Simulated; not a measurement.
## Forms of HfC: one energy to predict

Computed with DFT PBE, scalar-relativistic, plane waves, PAW. Settings: cutoff 420 eV, Γ-centred meshes spaced at most about 0.3 Å⁻¹, and about 0.25 Å⁻¹ or finer for metals (2π included), Gaussian smearing. No spin polarisation.

Temperature and zero-point effects are left out. Rows are sorted by volume; energies count from the lowest form computed. Coordination counts C atoms around Hf (those within 1.25 times the shortest such distance or 1.15 times the sum of covalent radii). The table shows 5 of 9 forms computed.

| row | form | source | atoms | coordination | V (Å³/atom) | gap on mesh (eV) | ΔE (meV/atom) |
| --- | --- | --- | --- | --- | --- | --- | --- |
| 1 | anti-nickel arsenide type, P6_3/mmc | invented, matches a Materials Project cell | 4 | Hf 6 | 12.6 | 0 | 197 |
| 2 | rock salt type, Fm-3m | COD | 2 | Hf 6 | 12.6 | 0 | 0 |
| 3 | tungsten carbide type, P-6m2 | invented | 2 | Hf 6 | 13.2 | 0 | ? |
| 4 | I-4m2 | invented | 2 | Hf 4 | 14.4 | 0.05 | 629 |
| 5 | zinc blende type, F-43m | invented | 2 | Hf 4 | 16.0 | 0.29 | 636 |

The cell of row 3:

```cif
data_structure
_symmetry_space_group_name_H-M 'P-6m2'
_symmetry_Int_Tables_number 187
_cell_length_a 3.2354
_cell_length_b 3.2354
_cell_length_c 2.9145
_cell_angle_alpha 90.000
_cell_angle_beta 90.000
_cell_angle_gamma 120.000
_cell_volume 26.42
loop_
_atom_site_label
_atom_site_type_symbol
_atom_site_symmetry_multiplicity
_atom_site_Wyckoff_symbol
_atom_site_fract_x
_atom_site_fract_y
_atom_site_fract_z
_atom_site_occupancy
Hf1 Hf 1 a 0.00000 0.00000 0.00000 1
C1 C 1 d 0.33333 0.66667 0.50000 1
```

Problem. How far above the lowest form does the open row lie?

Solution. 0.76 eV/atom, which puts it above row 5, the highest in the table. Counting C atoms around Hf, row 3 and the lowest form (row 2) both have Hf 6.

The lowest form is a structure that the Crystallography Open Database (COD) lists.

These runs have no spin–orbit coupling, which can matter for Hf. Kohn–Sham gaps at this level usually fall short of measured ones. Cells relaxed within their symmetry can be saddle points. Some structure types and database cells were kept out of the candidates from the start, so a known form may be missing.
